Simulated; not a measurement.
Bands of Hg

```
Hg
1.0
     3.32056    0.00000    0.00000
    -1.47214    3.07613    0.00000
    -0.95833   -1.39730    8.12061
Hg
3
Direct
  0.58607 0.74142 0.33526
  0.41393 0.25858 0.66474
  0.00000 0.00000 0.00000
```

Atoms are numbered in the order listed.

The cell is the one relaxed in the Materials Project (mp-569360), not relaxed further here; entries there can be hypothetical.

No spin–orbit coupling, which matters for the heavy atoms here.

Method: DFT, r2SCAN, all-electron LAPW, scalar-relativistic.

Sampling and basis: a Γ-centred 11×11×4 k mesh, Fermi–Dirac smearing of 0.05 eV, basis error target 1 meV/atom, no spin polarisation.

Points in fractions of the reciprocal vectors of this cell: Γ (0, 0, 0), X (0, 0, -0.5), Y (0, -0.5, 0), Z (-0.5, 0, 0), R2 (-0.5, 0.5, 0.5), T2 (-0.5, 0.5, 0), U2 (-0.5, 0, 0.5). The path joins them by straight lines in the order Γ–X–Y–Γ–Z–R2–Γ–T2–U2; legs that retrace an earlier one aren't tabulated. Energies are in eV from the Fermi level.

**Question.** Is there a gap?

**Answer.** none: bands cross the Fermi level, a metal.

**Question.** List the levels between -14 and 8 eV at the symmetry points.

**Answer.** 
Γ: -7.87, -7.30, -7.27, -6.97, -6.92, -6.87, -6.76, -6.68, -6.63, -6.56, -6.43, -6.28, -6.14, -6.12, -6.08, -5.99, -4.74, -4.68, 3.94, 4.01
X: -7.40, -7.32, -7.27, -6.99, -6.87, -6.86, -6.80, -6.70, -6.57, -6.53, -6.48, -6.48, -6.46, -6.28, -6.17, -6.04, -5.83, -1.51, -0.51
Y: -7.43, -7.34, -7.29, -7.14, -7.13, -6.90, -6.62, -6.29, -6.20, -6.19, -6.11, -6.04, -6.01, -5.95, -5.79, -2.73, -2.35, -1.39, -0.36, 1.77, 1.86, 6.17, 7.03
Z: -7.41, -7.36, -7.20, -7.14, -7.05, -6.85, -6.62, -6.47, -6.31, -6.22, -6.07, -5.99, -5.98, -5.88, -5.77, -2.40, -2.11, -1.04, -0.21, 1.89, 2.09, 5.97, 7.24, 7.49
R2: -7.41, -7.37, -7.17, -7.15, -6.80, -6.77, -6.76, -6.74, -6.26, -6.25, -5.94, -5.90, -5.88, -5.83, -5.81, -1.75, -1.73, -0.54, -0.10, 2.55, 3.62, 4.20, 5.49
T2: -7.41, -7.24, -7.22, -7.16, -7.10, -7.04, -6.45, -6.35, -6.21, -6.19, -6.14, -5.94, -5.88, -5.87, -5.85, -2.15, -1.40, -0.13, 0.23, 1.84, 1.94, 6.43, 6.49, 7.43, 7.63
U2: -7.43, -7.28, -7.24, -7.15, -7.10, -6.86, -6.69, -6.29, -6.20 (×2), -6.14, -6.05, -5.99, -5.93, -5.76, -2.40, -2.03, -1.21, -0.28, 2.05, 2.17, 6.08, 7.05, 7.83

The run behind this (3 atoms in its input) took 4 min of wall time on one thread of AMD EPYC 7R43 (Zen 3), with a peak memory of 1.5 GiB. Launch command: `dft run input.yaml --threads 1 --pin off --max-ram 4096MiB --backend cpu --events-out ev --progress --plain --runs-dir out`. The host was shared, and the program was a development build.
